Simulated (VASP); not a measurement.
# CsI (Fm-3m) in VASP: notebook

The runs below take CsI through single point, with PBEsol.

All numbers are computed with VASP 6.6.1; they aren't measurements. Logs are shortened: lines on timing, memory, paths and dates and some standing lists are left out, and cuts for length are marked.

**1. Starting point**

The structure is cubic, space group Fm-3m (No. 225). The conventional cell has a = 7.810 Å, b = 7.810 Å, c = 7.810 Å, α = 90.00°, β = 90.00°, γ = 90.00°. Around Cs (site symmetry m-3m) lie 6 I at 3.91 Å. I (site symmetry m-3m) is surrounded by 6 Cs at 3.91 Å.

The cell comes from a database or a generator and needn't be the stable form of this composition.

**2. Single point, PBEsol**

INCAR reads:

```
PREC     = Accurate       # precision mode
ENCUT    = 340            # plane-wave cutoff, eV
EDIFF    = 1E-6           # SCF threshold, eV
ISMEAR   = 0              # smearing method
SIGMA    = 0.05           # smearing width, eV
LREAL    = F              # projectors in reciprocal space
LASPH    = T              # aspherical terms in the spheres
NELM     = 100            # most SCF steps
ALGO     = Normal         # electronic algorithm
ISIF     = 2              # what is computed and relaxed
LWAVE    = F              # write WAVECAR
LCHARG   = F              # write CHGCAR
GGA      = PS             # functional
ADDGRID  = F
```

KPOINTS reads:

```
regular mesh
0
Gamma
  3 3 3
```

POSCAR reads:

```
CsI
1.0
    0.0000000000      3.9050812520      3.9050812520
    3.9050812520      0.0000000000      3.9050812520
    3.9050812520      3.9050812520      0.0000000000
Cs I
1 1
Direct
    0.0000000000      0.0000000000      0.0000000000
    0.5000000000      0.5000000000      0.5000000000
```

Potentials or basis: VASP PAW PBE potentials, release 64 (Cs_sv, I).

The run is started by

```
$ cat potpaw_PBE.64/Cs_sv/POTCAR potpaw_PBE.64/I/POTCAR > POTCAR
$ mpirun -np 1 vasp_std > vasp.out
```

OUTCAR:

```text
PREC = Accurate
   ENCUT = 340
   EDIFF = 1E-6
   ISMEAR = 0
   LREAL = F
   LASPH = T
   NELM = 100
   ISIF = 2
   GGA = PS

 Found      4 irreducible k-points:

 Following reciprocal coordinates:
            Coordinates               Weight
  0.000000  0.000000  0.000000      1.000000
  0.333333  0.000000  0.000000      8.000000
  0.333333  0.333333  0.000000      6.000000
 -0.333333  0.333333  0.000000     12.000000
   k-points           NKPTS =      4   k-points in BZ     NKDIM =      4   number of bands    NBANDS=     12
   number of dos      NEDOS =    301   number of ions     NIONS =      2
   total plane-waves  NPLWV =  46656
   dimension x,y,z NGX =    36 NGY =   36 NGZ =   36
   dimension x,y,z NGXF=    72 NGYF=   72 NGZF=   72
   ions per type =               1   1
   NGX,Y,Z   is equivalent  to a cutoff of  10.84, 10.84, 10.84 a.u.
   NGXF,Y,Z  is equivalent  to a cutoff of  21.67, 21.67, 21.67 a.u.
 SYSTEM =  unknown system
   PREC   = accura    normal or accurate (medium, high low for compatibility)
   ISTART =      0    job   : 0-new  1-cont  2-samecut
   ICHARG =      2    charge: 1-file 2-atom 10-const
   ISPIN  =      1    spin polarized calculation?
   LNONCOLLINEAR =      F non collinear calculations
   LSORBIT =      F    spin-orbit coupling
   LASPH  =      T    aspherical Exc in radial PAW
   ENCUT  =  340.0 eV  24.99 Ry    5.00 a.u.   8.30  8.30  8.30*2*pi/ulx,y,z
   NELM   =    100;   NELMIN=  2; NELMDL= -5     # of ELM steps
   EDIFF  = 0.1E-05   stopping-criterion for ELM
   LREAL  =      F    real-space projection
   EDIFFG = 0.1E-04   stopping-criterion for IOM
   NSW    =      0    number of steps for IOM
   IBRION =     -1    ionic relax: 0-MD 1-quasi-New 2-CG
   NFREE  =      0    steps in history (QN), initial steepest desc. (CG)
   ISIF   =      2    stress and relaxation
   ISYM   =      2    0-nonsym 1-usesym 2-fastsym
   POTIM  = 0.5000    time-step for ionic-motion
   TEBEG  =    0.0;   TEEND  =   0.0 temperature during run
   PSTRESS=    0.0 pullay stress
   NELECT =      16.0000    total number of electrons
   NUPDOWN=      -1.0000    fix difference up-down
   EMIN   =  10.00;   EMAX   =-10.00  energy-range for DOS
   EFERMI =   0.00;   METHOD = LEGACY
   ISMEAR =     0;   SIGMA  =   0.05  broadening in eV -4-tet -1-fermi 0-gaus
   EFERMI_NEDOS =   21; number of points for ismear=-14 and -15
   IALGO  =     38    algorithm
   IMIX   =      4    mixing-type and parameters
     AMIX     =   0.40;   BMIX     =  1.00
     AMIX_MAG =   1.60;   BMIX_MAG =  1.00
  volume/ion in A,a.u.               =      59.55       401.87
  Fermi-wavevector in a.u.,A,eV,Ry     =   0.838445  1.584432  9.564767  0.702991
  Thomas-Fermi vector in A             =   1.952501
   LORBIT       =      0    0 simple, 1 ext, 2 COOP (PROOUT), +10 PAW based schemes
   GGA     = PS    functional components
   LHFCALC =     F    Hartree Fock is set to
   AEXX    =    0.0000 exact exchange contribution
   IVDW    =     0    specifies the selected vdW correction
   LEPSILON=     F    determine dielectric tensor
   LRPA    =     F    only Hartree local field effects (RPA)
 non-spin polarized calculation
 Gauss-broadening in eV      SIGMA  =   0.05
  energy-cutoff  :      340.00
  volume of cell :      119.10
 maximum number of plane-waves:      1700
 NGX is ok and might be reduce to    36
   NGX = 17   NGY = 17   NGZ = 17

 number of electron      16.0000001 magnetization

 Free energy of the ion-electron system (eV)
  ---------------------------------------------------
  ext. energy  EPLUGINS =         0.00000000
  ---------------------------------------------------
  free energy    TOTEN  =        -5.75257597 eV

  energy without entropy =       -5.75257597  energy(sigma->0) =       -5.75257597

 E-fermi :  -0.5833     XC(G=0):  -6.8728

 val. band max:       -0.8475825629   @ k =   0.0000   0.0000   0.0000
 cond. band min:       2.9278456727   @ k =   0.0000   0.0000   0.0000
 fundamental gap:      3.7754282356
 Fermi energy:        -0.5832550491

 k-point     1 :       0.0000    0.0000    0.0000
  band No.  band energies     occupation
      1     -20.7957      2.00000
      2     -11.0648      2.00000
      3      -7.5760      2.00000
      4      -7.5760      2.00000
      5      -7.5760      2.00000
      6      -0.8476      2.00000
      7      -0.8476      2.00000
      8      -0.8476      2.00000
      9       2.9278      0.00000
     10       4.7646      0.00000
     11       4.7646      0.00000
     12       4.7646      0.00000

 k-point     2 :       0.3333    0.0000    0.0000
  band No.  band energies     occupation
      1     -20.7901      2.00000
      2     -11.0932      2.00000
      3      -7.5786      2.00000
      4      -7.5786      2.00000
      5      -7.5463      2.00000
      6      -1.4750      2.00000
      7      -1.1055      2.00000
      8      -1.1055      2.00000
      9       4.4669      0.00000
     10       5.0181      0.00000
     11       5.7408      0.00000
     12       5.7408      0.00000

 k-point     3 :       0.3333    0.3333    0.0000
  band No.  band energies     occupation
      1     -20.7885      2.00000
      2     -11.0576      2.00000
      3      -7.6359      2.00000
      4      -7.6247      2.00000
      5      -7.6247      2.00000
      6      -1.3258      2.00000
      7      -0.9351      2.00000
      8      -0.9351      2.00000
      9       3.7758      0.00000
     10       4.3832      0.00000
     11       5.8492      0.00000
     12       6.6995      0.00000

 k-point     4 :      -0.3333    0.3333    0.0000
  band No.  band energies     occupation
      1     -20.7866      2.00000
      2     -11.0668      2.00000
      3      -7.6916      2.00000
      4      -7.6038      2.00000
      5      -7.5830      2.00000
      6      -1.3609      2.00000
      7      -1.1236      2.00000
      8      -1.0885      2.00000
      9       4.5765      0.00000
     10       5.4101      0.00000
     11       5.8191      0.00000
     12       6.3320      0.00000

------------------------ aborting loop because EDIFF is reached ----------------------------------------

  FORCE on cell =-STRESS in cart. coord.  units (eV):
  Direction    XX          YY          ZZ          XY          YZ          ZX
  --------------------------------------------------------------------------------------
  -------------------------------------------------------------------------------------
  Total       -0.4037423     -0.4037423     -0.4037423     -0.0000000     -0.0000000      0.0000000
  in kB       -5.4311857     -5.4311857     -5.4311857     -0.0000000     -0.0000000      0.0000000
  external PRESSURE =      -5.4311857 kB  Pullay stress =       0.0000000 kB

 VOLUME and BASIS-vectors are now :
 -----------------------------------------------------------------------------
  energy-cutoff  :      340.00
  volume of cell :      119.10
      direct lattice vectors                 reciprocal lattice vectors
     0.000000000  3.905081252  3.905081252    -0.128038309  0.128038309  0.128038309
     3.905081252  0.000000000  3.905081252     0.128038309 -0.128038309  0.128038309
     3.905081252  3.905081252  0.000000000     0.128038309  0.128038309 -0.128038309

 POSITION                                       TOTAL-FORCE (eV/Angst)
 -----------------------------------------------------------------------------------
      0.00000      0.00000      0.00000         0.000000      0.000000      0.000000
      3.90508      3.90508      3.90508         0.000000      0.000000      0.000000
 -----------------------------------------------------------------------------------
    total drift:                                0.000000      0.000000      0.000000

  FREE ENERGIE OF THE ION-ELECTRON SYSTEM (eV)
  ---------------------------------------------------
  free  energy   TOTEN  =        -5.7525759660 eV

  energy  without entropy=       -5.7525759660  energy(sigma->0) =       -5.75257597
```

Run time: 3.7 s. Hardware: 1 thread of Intel Xeon 6975P-C (Granite Rapids), shared host; peak memory 0.19 GiB.

These settings aren't checked as converged: the numbers below hold their error.

What came out:

```
Free energy            : -5.7526 eV
Pressure               : -0.5 GPa
Band gap on the k mesh : 3.78 eV, direct
```

Caveat: the k mesh is coarse (spacing up to 0.46 Å⁻¹), so the values aren't converged; the PAW data sets were made with another functional, which shifts forces and pressure a little; spin-orbit coupling is left out, which moves the levels of the heavy elements.

**3. Single point, PBEsol**

INCAR is that of step 2.

KPOINTS is that of step 2.

POSCAR reads:

```
CsI
1.0
    0.0000000000      3.9050812520      3.9050812520
    3.9050812520      0.0000000000      3.9050812520
    3.9050812520      3.9050812520      0.0000000000
Cs I
1 1
Direct
    0.0068730000      0.0052240000      0.0037130000
    0.4739350000      0.5114000000      0.5078310000
```

Potentials or basis: VASP PAW PBE potentials, release 64 (Cs_sv, I).

The run is started by

```
$ cat potpaw_PBE.64/Cs_sv/POTCAR potpaw_PBE.64/I/POTCAR > POTCAR
$ mpirun -np 1 vasp_std > vasp.out
```

Wall time 6.1 s (1 thread of Intel Xeon 6975P-C (Granite Rapids), shared host); peak memory 0.2 GiB.

These settings aren't checked as converged: the numbers below hold their error.

Results:

```
Free energy            : -5.7445 eV
Pressure               : -0.5 GPa
Largest force          : 0.102 eV/Å
Band gap on the k mesh : 3.78 eV, direct
```

Caveat: the k mesh is coarse (spacing up to 0.46 Å⁻¹), so the values aren't converged; the PAW data sets were made with another functional, which shifts forces and pressure a little; spin-orbit coupling is left out, which moves the levels of the heavy elements.

**4. Single point, PBEsol**

Edit INCAR of step 3 so:

```diff
@@ -1,3 +1,3 @@
 PREC     = Accurate       # precision mode
-ENCUT    = 340            # plane-wave cutoff, eV
+ENCUT    = 220            # plane-wave cutoff, eV
 EDIFF    = 1E-6           # SCF threshold, eV
```

KPOINTS reads:

```
regular mesh
0
Gamma
  4 4 4
```

POSCAR reads:

```
CsI
1.0
    0.0000000000      3.9050812520      3.9050812520
    3.9050812520      0.0000000000      3.9050812520
    3.9050812520      3.9050812520      0.0000000000
Cs I
1 1
Direct
    0.0000000000      0.0000000000      0.0000000000
    0.5000000000      0.5000000000      0.5000000000
```

Potentials or basis: VASP PAW PBE potentials, release 64 (Cs_sv, I).

The run is started by

```
$ cat potpaw_PBE.64/Cs_sv/POTCAR potpaw_PBE.64/I/POTCAR > POTCAR
$ mpirun -np 1 vasp_std > vasp.out
```

OUTCAR:

```text
PREC = Accurate
   ENCUT = 220
   EDIFF = 1E-6
   ISMEAR = 0
   LREAL = F
   LASPH = T
   NELM = 100
   ISIF = 2
   GGA = PS

 Found      8 irreducible k-points:

 Following reciprocal coordinates:
            Coordinates               Weight
  0.000000  0.000000  0.000000      1.000000
  0.250000  0.000000  0.000000      8.000000
  0.500000  0.000000  0.000000      4.000000
  0.250000  0.250000  0.000000      6.000000
  0.500000  0.250000  0.000000     24.000000
 -0.250000  0.250000  0.000000     12.000000
   k-points           NKPTS =      8   k-points in BZ     NKDIM =      8   number of bands    NBANDS=     12
   number of dos      NEDOS =    301   number of ions     NIONS =      2
   total plane-waves  NPLWV =  21952
   dimension x,y,z NGX =    28 NGY =   28 NGZ =   28
   dimension x,y,z NGXF=    56 NGYF=   56 NGZF=   56
   ions per type =               1   1
   NGX,Y,Z   is equivalent  to a cutoff of   8.43,  8.43,  8.43 a.u.
   NGXF,Y,Z  is equivalent  to a cutoff of  16.86, 16.86, 16.86 a.u.
 SYSTEM =  unknown system
   PREC   = accura    normal or accurate (medium, high low for compatibility)
   ISTART =      0    job   : 0-new  1-cont  2-samecut
   ICHARG =      2    charge: 1-file 2-atom 10-const
   ISPIN  =      1    spin polarized calculation?
   LNONCOLLINEAR =      F non collinear calculations
[... 60 lines left out ...]

 k-point     1 :       0.0000    0.0000    0.0000
  band No.  band energies     occupation
      1     -20.7910      2.00000
      2     -11.0676      2.00000
      3      -7.5740      2.00000
      4      -7.5740      2.00000
      5      -7.5740      2.00000
      6      -0.8499      2.00000
      7      -0.8499      2.00000
      8      -0.8499      2.00000
      9       2.9263      0.00000
     10       4.7645      0.00000
     11       4.7645      0.00000
     12       4.7645      0.00000
[... 61 lines left out ...]
 k-point     6 :      -0.2500    0.2500    0.0000
  band No.  band energies     occupation
      1     -20.7835      2.00000
      2     -11.0853      2.00000
      3      -7.6469      2.00000
      4      -7.5781      2.00000
      5      -7.5493      2.00000
      6      -1.4816      2.00000
      7      -1.1695      2.00000
      8      -1.0184      2.00000
      9       4.7597      0.00000
     10       4.8711      0.00000
     11       5.7890      0.00000
     12       5.9564      0.00000

 [... further k-points ...]
[... 5 lines left out ...]
  --------------------------------------------------------------------------------------
  -------------------------------------------------------------------------------------
  Total       -0.4560524     -0.4560524     -0.4560524      0.0000000      0.0000000     -0.0000000
  in kB       -6.1348661     -6.1348661     -6.1348661      0.0000000      0.0000000     -0.0000000
  external PRESSURE =      -6.1348661 kB  Pullay stress =       0.0000000 kB

 VOLUME and BASIS-vectors are now :
 -----------------------------------------------------------------------------
  energy-cutoff  :      220.00
  volume of cell :      119.10
      direct lattice vectors                 reciprocal lattice vectors
     0.000000000  3.905081252  3.905081252    -0.128038309  0.128038309  0.128038309
     3.905081252  0.000000000  3.905081252     0.128038309 -0.128038309  0.128038309
     3.905081252  3.905081252  0.000000000     0.128038309  0.128038309 -0.128038309

 POSITION                                       TOTAL-FORCE (eV/Angst)
 -----------------------------------------------------------------------------------
      0.00000      0.00000      0.00000        -0.000000     -0.000000     -0.000000
      3.90508      3.90508      3.90508         0.000000      0.000000      0.000000
 -----------------------------------------------------------------------------------
    total drift:                                0.000000      0.000000      0.000000

  FREE ENERGIE OF THE ION-ELECTRON SYSTEM (eV)
  ---------------------------------------------------
  free  energy   TOTEN  =        -5.7549204338 eV

  energy  without entropy=       -5.7549204338  energy(sigma->0) =       -5.75492043
```

stdout:

```text
POSCAR found type information on POSCAR CsI
 POSCAR found :  2 types and       2 ions
 scaLAPACK will be used
 -----------------------------------------------------------------------------
|                                                                             |
|                                                                             |
|     You enforced a specific xc type in the INCAR file but a different       |
|     I HOPE YOU KNOW WHAT YOU ARE DOING!                                     |
|                                                                             |
 -----------------------------------------------------------------------------

 LDA part: xc-table for (Slater+PW92), standard interpolation
 POSCAR, INCAR and KPOINTS ok, starting setup
 FFT: planning ... GRIDC
 FFT: planning ... GRID_SOFT
 FFT: planning ... GRID
 WAVECAR not read
 entering main loop
```

It took 3.1 s on 1 thread of Intel Xeon 6975P-C (Granite Rapids), shared host; peak memory 0.14 GiB.

These settings aren't checked as converged: the numbers below hold their error.

Results:

- Free energy: -5.7549 eV
- Band gap on the k mesh: 3.78 eV, direct

Caveat: the cutoff is under 1.25 times the usual one of these potentials, so pressure, stress and relaxed cells hold a basis-set (Pulay) error; the PAW data sets were made with another functional, which shifts forces and pressure a little; spin-orbit coupling is left out, which moves the levels of the heavy elements.

**5. Single point, PBEsol**

INCAR is that of step 4.

KPOINTS is that of step 4.

POSCAR reads:

```
CsI
1.0
    0.0000000000      3.9050812520      3.9050812520
    3.9050812520      0.0000000000      3.9050812520
    3.9050812520      3.9050812520      0.0000000000
Cs I
1 1
Direct
    0.0068730000      0.0052240000      0.0037130000
    0.4739350000      0.5114000000      0.5078310000
```

The run is started by

```
$ cat potpaw_PBE.64/Cs_sv/POTCAR potpaw_PBE.64/I/POTCAR > POTCAR
$ mpirun -np 1 vasp_std > vasp.out
```

It took 7 s on 1 thread of Intel Xeon 6975P-C (Granite Rapids), shared host; peak memory 0.15 GiB.

The run converged, but some of its settings lie outside the range that counts as converged, so its numbers aren't taken as properties of the crystal.

Results:

- Free energy: -5.7468 eV
- Largest force: 0.103 eV/Å
- Band gap on the k mesh: 3.78 eV, direct

Caveat: the cutoff is under 1.25 times the usual one of these potentials, so pressure, stress and relaxed cells hold a basis-set (Pulay) error; the PAW data sets were made with another functional, which shifts forces and pressure a little; spin-orbit coupling is left out, which moves the levels of the heavy elements.

**6. The reference run**

An earlier run on the cell as given: functional PBE; potentials or basis VASP PAW PBE potentials, release 64 (Cs_sv, I); cutoff 520 eV; k mesh 6 × 6 × 6; occupations fermi-dirac, width 0.05 eV; no spin polarisation.

- Pressure: 0.2 GPa
- Band gap on the k mesh: 3.90 eV, direct
